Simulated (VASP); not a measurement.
Write the native input for VASP 6.6.1 that does the following.

```yaml
Task: band structure
Functional: PBE
Dispersion: D3(BJ)
Potentials_or_basis: VASP PAW PBE potentials, release 64 (Se, Pt)
Cutoff: 520 eV
k_mesh: 9 × 9 × 1
Occupations: gaussian, width 0.03 eV
Spin: no spin polarisation
Dipole_correction: yes
Further_INCAR_settings: ALGO = Normal; EDIFF = 1e-07; NBANDS = 56
```

The structure of PtSe2 lies in POSCAR:

```
PtSe2                                   
1.0
    3.7508620489     -0.0000000000      0.0000000000
   -1.8754310245      3.2483418167      0.0000000000
    0.0000000000      0.0000000000     35.7170000000
  Se              Pt            
     8     4
Direct
     0.6666666699999979    0.3333333300000021    0.2580359747833714
     0.3333333300000021    0.6666666699999979    0.3306530985254617
     0.6666666699999979    0.3333333300000021    0.3956671747196684
     0.3333333300000021    0.6666666699999979    0.4680769232561581
     0.6666666699999979    0.3333333300000021    0.5319230767438421
     0.3333333300000021    0.6666666699999979    0.6043328252803316
     0.6666666699999979    0.3333333300000021    0.6693469014745386
     0.3333333300000021    0.6666666699999979    0.7419640252166287
     0.0000000000000000    0.0000000000000000    0.2948036457815689
     0.0000000000000000    0.0000000000000000    0.4318861377841324
     0.0000000000000000    1.0000000000000000    0.5681138622158672
     0.0000000000000000    0.0000000000000000    0.7051963542184309
```

One way to write it, as run:

INCAR

```
  PREC = Accurate
  ENCUT = 520
  EDIFF = 1E-7
  ISMEAR = 0
  SIGMA = 0.03
  LREAL = F
  LASPH = T
  NELM = 80
  ALGO = Normal
  ISIF = 2
  LWAVE = F
  LCHARG = F
  LMAXMIX = 4
  LDIPOL = T
  IDIPOL = 3
  DIPOL = 0.5 0.5 0.500
  GGA = PE
  IVDW = 12
  NBANDS = 56
  LVHAR = T
  LVACPOTAV = T
  KPAR = 4
```

KPOINTS

```
regular mesh
0
Gamma
  9 9 1
```

KPOINTS_OPT

```
explicit points
67
Reciprocal
 0.0000000000  0.0000000000  0.0000000000 1
 0.0357142900  0.0000000000  0.0000000000 1
 0.0714285700  0.0000000000  0.0000000000 1
 0.1071428600  0.0000000000  0.0000000000 1
 0.1428571400  0.0000000000  0.0000000000 1
 0.1785714300  0.0000000000  0.0000000000 1
 0.2142857100  0.0000000000  0.0000000000 1
 0.2500000000  0.0000000000  0.0000000000 1
 0.2857142900  0.0000000000  0.0000000000 1
 0.3214285700  0.0000000000  0.0000000000 1
 0.3571428600  0.0000000000  0.0000000000 1
 0.3928571400  0.0000000000  0.0000000000 1
 0.4285714300  0.0000000000  0.0000000000 1
 0.4642857100  0.0000000000  0.0000000000 1
 0.5000000000  0.0000000000  0.0000000000 1
 0.4791666700  0.0416666700  0.0000000000 1
 0.4583333300  0.0833333300  0.0000000000 1
 0.4375000000  0.1250000000  0.0000000000 1
 0.4166666700  0.1666666700  0.0000000000 1
 0.3958333300  0.2083333300  0.0000000000 1
 0.3750000000  0.2500000000  0.0000000000 1
 0.3541666700  0.2916666700  0.0000000000 1
 0.3333333300  0.3333333300  0.0000000000 1
 0.3137254900  0.3137254900  0.0000000000 1
 0.2941176500  0.2941176500  0.0000000000 1
 0.2745098000  0.2745098000  0.0000000000 1
 0.2549019600  0.2549019600  0.0000000000 1
 0.2352941200  0.2352941200  0.0000000000 1
 0.2156862700  0.2156862700  0.0000000000 1
 0.1960784300  0.1960784300  0.0000000000 1
 0.1764705900  0.1764705900  0.0000000000 1
 0.1568627500  0.1568627500  0.0000000000 1
 0.1372549000  0.1372549000  0.0000000000 1
 0.1176470600  0.1176470600  0.0000000000 1
 0.0980392200  0.0980392200  0.0000000000 1
 0.0784313700  0.0784313700  0.0000000000 1
 0.0588235300  0.0588235300  0.0000000000 1
 0.0392156900  0.0392156900  0.0000000000 1
 0.0196078400  0.0196078400  0.0000000000 1
 0.0000000000  0.0000000000  0.0000000000 1
 0.0000000000  0.0000000000  0.0000000000 1
 0.0071123200 -0.0035561600  0.0000000000 1
-0.0071123200  0.0035561600  0.0000000000 1
 0.0207442600 -0.0103721300  0.0000000000 1
-0.0207442600  0.0103721300  0.0000000000 1
 0.0000000000  0.0061594500  0.0000000000 1
-0.0000000000 -0.0061594500  0.0000000000 1
 0.0000000000  0.0179650500  0.0000000000 1
-0.0000000000 -0.0179650500  0.0000000000 1
 0.5000000000  0.0000000000  0.0000000000 1
 0.5071123200 -0.0035561600  0.0000000000 1
 0.4928876800  0.0035561600  0.0000000000 1
 0.5207442600 -0.0103721300  0.0000000000 1
 0.4792557400  0.0103721300  0.0000000000 1
 0.5000000000  0.0061594500  0.0000000000 1
 0.5000000000 -0.0061594500  0.0000000000 1
 0.5000000000  0.0179650500  0.0000000000 1
 0.5000000000 -0.0179650500  0.0000000000 1
 0.3333333300  0.3333333300  0.0000000000 1
 0.3404456500  0.3297771700  0.0000000000 1
 0.3262210100  0.3368894900  0.0000000000 1
 0.3540775900  0.3229612000  0.0000000000 1
 0.3125890700  0.3437054600  0.0000000000 1
 0.3333333300  0.3394927800  0.0000000000 1
 0.3333333300  0.3271738800  0.0000000000 1
 0.3333333300  0.3512983800  0.0000000000 1
 0.3333333300  0.3153682800  0.0000000000 1
```

Potentials or basis: VASP PAW PBE potentials, release 64 (Se, Pt).

Command:

```console
$ cat potpaw_PBE.64/Se/POTCAR potpaw_PBE.64/Pt/POTCAR > POTCAR
$ mpirun -np 4 vasp_std > vasp.out
```

Results of the run:

The largest force is 0.005 eV/Å, the band gap along the path is none (metal or under the smearing width) and the dispersion energy per atom is -0.436 eV. The work function of the upper face is 4.67 eV and the work function of the lower face is 4.67 eV.

Caveat: spin-orbit coupling is left out, which moves the levels of the heavy elements.

Wall time 4.3 min on 4 MPI ranks on Intel(R) Xeon(R) 6975P-C (Granite Rapids), with other jobs on the host, peak memory 0.67 GiB a rank.
